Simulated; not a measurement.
CuO:

```
CELL_PARAMETERS angstrom
4.16094 0.00000 0.00000
0.00000 4.16094 0.00000
0.00000 0.00000 3.88764
ATOMIC_POSITIONS crystal
Cu 0.97755 0.98817 0.96033
Cu 0.03967 0.52611 0.51817
Cu 0.48116 0.99342 0.50592
O 0.01104 0.50282 0.97548
O 0.46136 0.98875 0.98674
O 0.02922 0.00073 0.55336
```

The cell comes from a database or a generator and needn't be the stable form of this composition.

* Program: an electronic-structure code
* Task: relaxation of cell and atoms
* Functional: PBEsol
* Dispersion: D3(BJ)
* Potentials or basis: built-in PAW
* Cutoff: 420 eV (not typed: the program's choice for these potentials)
* k mesh: 7 × 7 × 7
* Occupations: fermi-dirac, width 0.05 eV
* Spin: no spin polarisation

At the start: volume 11.22 Å³/atom.

Question: How do energy, volume and symmetry change on relaxing?

Answer: It ends after 8 steps and the volume is 10.52 Å³/atom (-6.2 %); space group P4/mmm (No. 123, to 0.05 Å).

The path:
| step | energy change (eV) | largest force (eV/Å) | volume (Å³) |
| --- | --- | --- | --- |
| 1 | 0.0000 | 9.5012 | 67.31 |
| 2 | -1.0835 | 5.7280 | 65.25 |
| 3 | -1.9909 | 0.0738 | 63.53 |
| 4 | -1.9958 | 0.0063 | 63.43 |
| 5 | -1.9972 | 0.0008 | 63.24 |
| 6 | -1.9837 | 0.0008 | 63.24 |
| 7 | -1.9844 | 0.0003 | 63.11 |
| 8 | -1.9838 | 0.0003 | 63.11 |

Final structure:
```yaml
crystal:
  lattice:
    - [4.05082, -0.00001, 0.00000]
    - [-0.00001, 4.05083, -0.00002]
    - [0.00000, -0.00002, 3.84590]
  atoms:
    - { symbol: Cu, position: [0.00002, 0.99998, 0.00000] }
    - { symbol: Cu, position: [0.99992, 0.49999, 0.50000] }
    - { symbol: Cu, position: [0.50001, 0.00006, 0.50000] }
    - { symbol: O, position: [0.00000, 0.49999, 0.00000] }
    - { symbol: O, position: [0.50002, 0.00000, 0.00000] }
    - { symbol: O, position: [0.00002, 0.99998, 0.50000] }
```

Caveat: the plane-wave basis is chosen anew once the cell has moved, so the energies of steps on either side of that aren't comparable; the pressure holds a Pulay correction of +0.7 GPa for the finite cutoff; an odd number of electrons without spin polarisation forces a metal; a magnetic or distorted state may lie lower; the run has no spin polarisation; pairwise dispersion overbinds metals, which lowers pressure and volume; the PAW data sets come from PBE, with cores solved anew for the run's functional, which leaves a small shift of forces and pressure.

Timing: the PBEsol+D3(BJ) cell relaxation behind this (6 atoms in its input) took 4.1 min on 2 threads of Arm Neoverse V2, with a peak memory of 0.63 GiB. Launch command: `dft run input.yaml --threads 2 --pin off --max-ram 5632MiB --backend cpu --events-out ev --progress --plain --runs-dir out`. The host was shared with other jobs. The program was a development build.
